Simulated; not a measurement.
Write the native input for the program that does the following.

```
Task                  : relaxation of cell and atoms
Functional            : PBEsol
Potentials or basis   : built-in PAW
Cutoff                : 420 eV (not typed: the program's choice for these potentials)
k mesh                : 7 × 7 × 7
Occupations           : fermi-dirac, width 0.05 eV
Spin                  : no spin polarisation
Target pressure       : 5 GPa
Target pressure (GPa) : 5
```

Crystal: Rb.

```
Rb
1.0
    -2.80250    2.80250    2.80250
     2.80250   -2.80250    2.80250
     2.80250    2.80250   -2.80250
Rb
1
Direct
  0.00000 0.00000 0.00000
```

The input as run:

input.yaml

```yaml
crystal:
  lattice:
    - [-2.8025, 2.8025, 2.8025]
    - [2.8025, -2.8025, 2.8025]
    - [2.8025, 2.8025, -2.8025]
  atoms:
    - { symbol: Rb, position: [0.0, 0.0, 0.0] }
hamiltonian:
  xc: pbesol
  pseudopotentials: { kind: paw }
kpoints:
  mp_grid: { grid: [7, 7, 7] }
scf:
  occupations: { method: fermi_dirac, width: 0.05 }
output:
  forces: true
  stress: true
  eigenvalues: true
relax:
  f_tol: 0.01
  max_steps: 40
  cell: { stress_tol: 0.05, p_target: 5.0 }
```

Potentials or basis: built-in PAW.

Command:

```console
$ dft run input.yaml --threads 2 --pin off --max-ram 5632MiB --backend cpu --events-out ev --progress --plain --runs-dir out
```

Results of the run:

| Quantity | Value |
| --- | --- |
| Relaxed volume | 47.83 Å³/atom |
| Relaxed cell | a = 3.961 Å, b = 3.961 Å, c = 3.961 Å, α = 109.47°, β = 109.47°, γ = 109.47° |
| Space group after relaxing (to 0.05 Å) | Im-3m (No. 229) |
| Energy change on relaxing (the enthalpy is what falls) | +380.3 meV/atom |
| Ionic steps | 7 |
| Pressure after relaxing | 5.0 GPa |
| Band gap on the k mesh | none (metal or under the smearing width) |

Caveat: the volume moved by over 15 %; the plane-wave basis is chosen anew once the cell has moved, so the energies of steps on either side of that aren't comparable; the PAW data sets come from PBE, with cores solved anew for the run's functional, which leaves a small shift of forces and pressure.

Run time: 4.7 s on 2 threads of Arm Neoverse V1, on a shared host, peak memory 0.31 GiB.
